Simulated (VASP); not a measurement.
# Al2Ru (I4/mmm) in VASP: further runs

Runs on Al2Ru. Level: PBE. Tasks: single point.

Program: VASP 6.6.1. These are calculated values, not measurements. Logs are shortened: lines on timing, memory, paths and dates and some standing lists are left out, and cuts for length are marked.

### Step 1. The structure

It takes space group I4/mmm (No. 139, tetragonal). The conventional cell has a = 3.121 Å, b = 3.121 Å, c = 8.444 Å, α = 90.00°, β = 90.00°, γ = 90.00°. Ru (site symmetry 4/mmm) is surrounded by 10 Al at 2.58 to 2.88 Å. Around Al (site symmetry 4mm) lie 5 Ru at 2.58 to 2.88 Å and 5 Al at 2.69 Å.

The cell comes from a database or a generator and needn't be the stable form of this composition.

### Step 2. Single point, PBE

Input file INCAR:

```
PREC = Accurate
ENCUT = 250
EDIFF = 1E-6
ISMEAR = 1
SIGMA = 0.1
LREAL = F
LASPH = T
NELM = 100
ALGO = Normal
ISIF = 2
LWAVE = F
LCHARG = F
GGA = PE
ADDGRID = F
```

Input file KPOINTS:

```
regular mesh
0
Gamma
  9 9 9
```

Input file POSCAR:

```
Al2Ru
1.0
   -1.5604216200      1.5604216200      4.2218055900
    1.5604216200     -1.5604216200      4.2218055900
    1.5604216200      1.5604216200     -4.2218055900
Ru Al
1 2
Direct
    0.0000000000      0.0000000000      0.0000000000
    0.3407978100      0.3407978100      0.0000000000
    0.6592021900      0.6592021900      0.0000000000
```

Potentials or basis: VASP PAW PBE potentials, release 64 (Ru_pv, Al).

Run with:

```bash
> cat potpaw_PBE.64/Ru_pv/POTCAR potpaw_PBE.64/Al/POTCAR > POTCAR
> mpirun -np 1 vasp_std > vasp.out
```

OUTCAR:

```text
PREC = Accurate
   ENCUT = 250
   EDIFF = 1E-6
   ISMEAR = 1
   LREAL = F
   LASPH = T
   NELM = 100
   ISIF = 2
   GGA = PE

 Found     75 irreducible k-points:

 Following reciprocal coordinates:
            Coordinates               Weight
  0.000000  0.000000  0.000000      1.000000
  0.111111  0.000000 -0.000000      8.000000
  0.222222  0.000000 -0.000000      8.000000
  0.333333  0.000000 -0.000000      8.000000
  0.444444  0.000000 -0.000000      8.000000
  0.111111  0.111111 -0.000000      8.000000
   k-points           NKPTS =     75   k-points in BZ     NKDIM =     75   number of bands    NBANDS=     14
   number of dos      NEDOS =    301   number of ions     NIONS =      3
   total plane-waves  NPLWV =  21952
   dimension x,y,z NGX =    28 NGY =   28 NGZ =   28
   dimension x,y,z NGXF=    56 NGYF=   56 NGZF=   56
   ions per type =               1   2
   NGX,Y,Z   is equivalent  to a cutoff of   9.77,  9.77,  9.77 a.u.
   NGXF,Y,Z  is equivalent  to a cutoff of  19.54, 19.54, 19.54 a.u.
 SYSTEM =  unknown system
   PREC   = accura    normal or accurate (medium, high low for compatibility)
   ISTART =      0    job   : 0-new  1-cont  2-samecut
   ICHARG =      2    charge: 1-file 2-atom 10-const
   ISPIN  =      1    spin polarized calculation?
   LNONCOLLINEAR =      F non collinear calculations
   LSORBIT =      F    spin-orbit coupling
   LASPH  =      T    aspherical Exc in radial PAW
   ENCUT  =  250.0 eV  18.37 Ry    4.29 a.u.   6.14  6.14  6.14*2*pi/ulx,y,z
   NELM   =    100;   NELMIN=  2; NELMDL= -5     # of ELM steps
   EDIFF  = 0.1E-05   stopping-criterion for ELM
   LREAL  =      F    real-space projection
   EDIFFG = 0.1E-04   stopping-criterion for IOM
   NSW    =      0    number of steps for IOM
   IBRION =     -1    ionic relax: 0-MD 1-quasi-New 2-CG
   NFREE  =      0    steps in history (QN), initial steepest desc. (CG)
   ISIF   =      2    stress and relaxation
   ISYM   =      2    0-nonsym 1-usesym 2-fastsym
   POTIM  = 0.5000    time-step for ionic-motion
   TEBEG  =    0.0;   TEEND  =   0.0 temperature during run
   PSTRESS=    0.0 pullay stress
   NELECT =      20.0000    total number of electrons
   NUPDOWN=      -1.0000    fix difference up-down
   EMIN   =  10.00;   EMAX   =-10.00  energy-range for DOS
   EFERMI =   0.00;   METHOD = LEGACY
   ISMEAR =     1;   SIGMA  =   0.10  broadening in eV -4-tet -1-fermi 0-gaus
   EFERMI_NEDOS =   21; number of points for ismear=-14 and -15
   IALGO  =     38    algorithm
   IMIX   =      4    mixing-type and parameters
     AMIX     =   0.40;   BMIX     =  1.00
     AMIX_MAG =   1.60;   BMIX_MAG =  1.00
  volume/ion in A,a.u.               =      13.71        92.49
  Fermi-wavevector in a.u.,A,eV,Ry     =   1.287471  2.432967 22.552766  1.657582
  Thomas-Fermi vector in A             =   2.419483
   LORBIT       =      0    0 simple, 1 ext, 2 COOP (PROOUT), +10 PAW based schemes
   GGA     = PE    functional components
   LHFCALC =     F    Hartree Fock is set to
   AEXX    =    0.0000 exact exchange contribution
   IVDW    =     0    specifies the selected vdW correction
   LEPSILON=     F    determine dielectric tensor
   LRPA    =     F    only Hartree local field effects (RPA)
 non-spin polarized calculation
 Methfessel and Paxton  Order N= 1 SIGMA  =   0.10
  energy-cutoff  :      250.00
  volume of cell :       41.12
 maximum number of plane-waves:       382
 NGX is ok and might be reduce to    28
   NGX = 13   NGY = 13   NGZ = 13

 number of electron      19.9999999 magnetization

 Free energy of the ion-electron system (eV)
  ---------------------------------------------------
  ext. energy  EPLUGINS =         0.00000000
  ---------------------------------------------------
  free energy    TOTEN  =       -18.66747037 eV

  energy without entropy =      -18.66774585  energy(sigma->0) =      -18.66756219

 E-fermi :  10.6891     XC(G=0): -11.9222

 val. band max:       10.6779132019   @ k =  -0.4444  -0.4444   0.1111
 cond. band min:      10.7536390160   @ k =  -0.3333   0.3333   0.3333
 fundamental gap:      0.0757258142
 Fermi energy:        10.6890580637

 k-point     1 :       0.0000    0.0000    0.0000
  band No.  band energies     occupation
      1     -31.9924      2.00000
      2     -31.9924      2.00000
      3     -31.9162      2.00000
      4      -0.3027      2.00000
      5       5.2073      2.00000
      6       6.8363      2.00000
      7       8.6375      2.00000
      8       8.6375      2.00000
      9       8.6492      2.00000
     10       9.6678      2.00000
     11      13.0270      0.00000
     12      15.3319      0.00000
     13      16.7791      0.00000
     14      16.7791      0.00000

 k-point     2 :       0.1111    0.0000   -0.0000
  band No.  band energies     occupation
      1     -32.0090      2.00000
      2     -31.9928      2.00000
      3     -31.9132      2.00000
      4      -0.0716      2.00000
      5       5.3086      2.00000
      6       6.9117      2.00000
      7       7.7619      2.00000
      8       8.6982      2.00000
      9       9.3070      2.00000
     10       9.4270      2.00000
     11      13.0995      0.00000
     12      14.3747      0.00000
     13      15.8574      0.00000
     14      16.5506      0.00000
[... 37 lines left out ...]
      1     -32.1216      2.00000
      2     -31.9798      2.00000
      3     -31.9022      2.00000
      4       2.9952      2.00000
      5       4.4990      2.00000
      6       6.0905      2.00000
      7       7.5410      2.00000
      8       8.0557      2.00000
      9       8.1145      2.00000
     10       9.1901      2.00000
     11      11.2735     -0.00000
     12      13.7193      0.00000
     13      15.6208      0.00000
     14      17.5105      0.00000

 k-point     6 :       0.1111    0.1111   -0.0000
  band No.  band energies     occupation
      1     -32.0090      2.00000
      2     -32.0066      2.00000
      3     -31.9097      2.00000
      4       0.2101      2.00000
      5       5.2538      2.00000
      6       6.9807      2.00000
      7       7.7707      2.00000
      8       8.2085      2.00000
      9       9.1576      2.00000
     10       9.6429      2.00000
     11      13.4965      0.00000
     12      14.0734      0.00000
     13      14.7355      0.00000
     14      16.4934      0.00000

 [... further k-points ...]

------------------------ aborting loop because EDIFF is reached ----------------------------------------

  FORCE on cell =-STRESS in cart. coord.  units (eV):
  Direction    XX          YY          ZZ          XY          YZ          ZX
  --------------------------------------------------------------------------------------
  -------------------------------------------------------------------------------------
  Total        0.6547993      0.6547993      0.3568279      0.0000000      0.0000000      0.0000000
  in kB       25.5138873     25.5138873     13.9035980      0.0000000      0.0000000      0.0000000
  external PRESSURE =      21.6437908 kB  Pullay stress =       0.0000000 kB

 VOLUME and BASIS-vectors are now :
 -----------------------------------------------------------------------------
  energy-cutoff  :      250.00
  volume of cell :       41.12
      direct lattice vectors                 reciprocal lattice vectors
    -1.560421620  1.560421620  4.221805590     0.000000000  0.320426219  0.118432739
     1.560421620 -1.560421620  4.221805590     0.320426219  0.000000000  0.118432739
     1.560421620  1.560421620 -4.221805590     0.320426219  0.320426219  0.000000000

 POSITION                                       TOTAL-FORCE (eV/Angst)
 -----------------------------------------------------------------------------------
      0.00000      0.00000      0.00000         0.000000      0.000000      0.000000
      0.00000      0.00000      2.87756        -0.000000     -0.000000     -0.058699
      0.00000      0.00000      5.56605        -0.000000     -0.000000      0.058699
 -----------------------------------------------------------------------------------
    total drift:                               -0.000000     -0.000000      0.000000

  FREE ENERGIE OF THE ION-ELECTRON SYSTEM (eV)
  ---------------------------------------------------
  free  energy   TOTEN  =       -18.6674703657 eV

  energy  without entropy=      -18.6677458480  energy(sigma->0) =      -18.66756219
```

stdout:

```text
POSCAR found type information on POSCAR RuAl
 POSCAR found :  2 types and       3 ions
 scaLAPACK will be used
 LDA part: xc-table for (Slater+PW92), standard interpolation
 POSCAR, INCAR and KPOINTS ok, starting setup
 FFT: planning ... GRIDC
 FFT: planning ... GRID_SOFT
 FFT: planning ... GRID
 WAVECAR not read
 entering main loop
```

Run time: 15 s. Hardware: 1 thread of Intel Xeon 6975P-C (Granite Rapids), shared host; peak memory 0.16 GiB.

The run converged, but some of its settings lie outside the range that counts as converged, so its numbers aren't taken as properties of the crystal.

Results:

```
Free energy            : -18.6675 eV
Largest force          : 0.059 eV/Å
Band gap on the k mesh : none (metal or under the smearing width)
```

Caveat: the cutoff is under 1.25 times the usual one of these potentials, so pressure, stress and relaxed cells hold a basis-set (Pulay) error.

### Step 3. Single point, PBE

INCAR, as its differences from that of step 2:

```diff
@@ -1,3 +1,3 @@
 PREC = Accurate
-ENCUT = 250
+ENCUT = 450
 EDIFF = 1E-6
```

Input file KPOINTS:

```
regular mesh
0
Gamma
  7 7 7
```

POSCAR is that of step 2.

Potentials or basis: VASP PAW PBE potentials, release 64 (Ru_pv, Al).

Run with:

```bash
> cat potpaw_PBE.64/Ru_pv/POTCAR potpaw_PBE.64/Al/POTCAR > POTCAR
> mpirun -np 1 vasp_std > vasp.out
```

Wall time 17 s (1 thread of Intel Xeon 6975P-C (Granite Rapids), shared host); peak memory 0.2 GiB.

These settings aren't checked as converged: the numbers below hold their error.

What came out:

```
Free energy            : -18.7038 eV
Pressure               : 3.9 GPa
Largest force          : 0.057 eV/Å
Band gap on the k mesh : 0.21 eV, indirect (least direct gap 0.68 eV)
```

Caveat: an odd mesh through Γ misses points on the zone boundary, where band edges often lie.

### Step 4. Single point, PBE

INCAR, as its differences from that of step 3:

```diff
@@ -1,3 +1,3 @@
 PREC = Accurate
-ENCUT = 450
+ENCUT = 900
 EDIFF = 1E-6
```

Input file KPOINTS:

```
regular mesh
0
Gamma
  5 5 5
```

POSCAR is that of step 3.

Run with:

```bash
> cat potpaw_PBE.64/Ru_pv/POTCAR potpaw_PBE.64/Al/POTCAR > POTCAR
> mpirun -np 1 vasp_std > vasp.out
```

It took 28 s on 1 thread of Intel Xeon 6975P-C (Granite Rapids), shared host; peak memory 0.31 GiB.

The run converged, but some of its settings lie outside the range that counts as converged, so its numbers aren't taken as properties of the crystal.

What came out:

```
Free energy            : -18.7118 eV
Pressure               : 4.0 GPa
Largest force          : 0.003 eV/Å
Band gap on the k mesh : 0.07 eV, indirect (least direct gap 1.09 eV)
```

Caveat: the k mesh is coarse (spacing up to 0.57 Å⁻¹), so the values aren't converged; an odd mesh through Γ misses points on the zone boundary, where band edges often lie.

### Step 5. For comparison

An earlier run on the cell as given: functional PBE; potentials or basis VASP PAW PBE potentials, release 64 (Ru_pv, Al); cutoff 520 eV; k mesh 12 × 12 × 12; occupations fermi-dirac, width 0.05 eV; no spin polarisation.

- Pressure: 3.9 GPa
- Largest force: 0.055 eV/Å
- Band gap on the k mesh: none (metal or under the smearing width)
